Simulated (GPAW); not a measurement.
Ru in GPAW: the effect of target pressure

Crystal: Ru.

```
Ru
1.0
     2.70580    0.00000    0.00000
    -1.35290    2.34329    0.00000
     0.00000    0.00000    4.28190
Ru
2
Direct
  0.66667 0.33333 0.75000
  0.33333 0.66667 0.25000
```

Alike in all runs:

- Program: GPAW 26.7.0
- Task: relaxation of cell and atoms
- Functional: PBEsol
- Potentials or basis: PAW data sets generated in the run's folder for this functional
- Cutoff: 600 eV
- Basis: pw
- k mesh: 8 × 8 × 5
- Occupations: fermi-dirac, width 0.05 eV
- Spin: no spin polarisation

Each run relaxes the cell or the atoms first.

| target pressure | target pressure | relaxed volume (Å³/atom) |
| --- | --- | --- |
| 0 GPa | - | 13.26 |
| 2 GPa | 2 GPa | 13.19 |
| 5 GPa | 5 GPa | 13.08 |
| 10 GPa | 10 GPa | ? |
| 20 GPa | 20 GPa | 12.61 |
| 30 GPa | 30 GPa | 12.33 |

Question: What does the run with target pressure 10 GPa give?

Answer: Relaxed volume 12.91 Å³/atom.

Worked out: In Murnaghan's law V^(-B') rises as a straight line in P. The other rows fit best with B' = 3.6, V0 = 13.26 Å³/atom and B0 = 361 GPa, which gives 12.92 Å³/atom at 10 GPa, against the run's 12.91.

Caveats: the real-space grid changes only in steps as the cell moves.

Cost: 6 timed runs behind this (PBEsol cell relaxation; inputs of 2 atoms) took 45 to 65 s of wall time each (median 55 s), on one thread of Arm Neoverse V2. The hosts were shared with other jobs, which can slow a run.
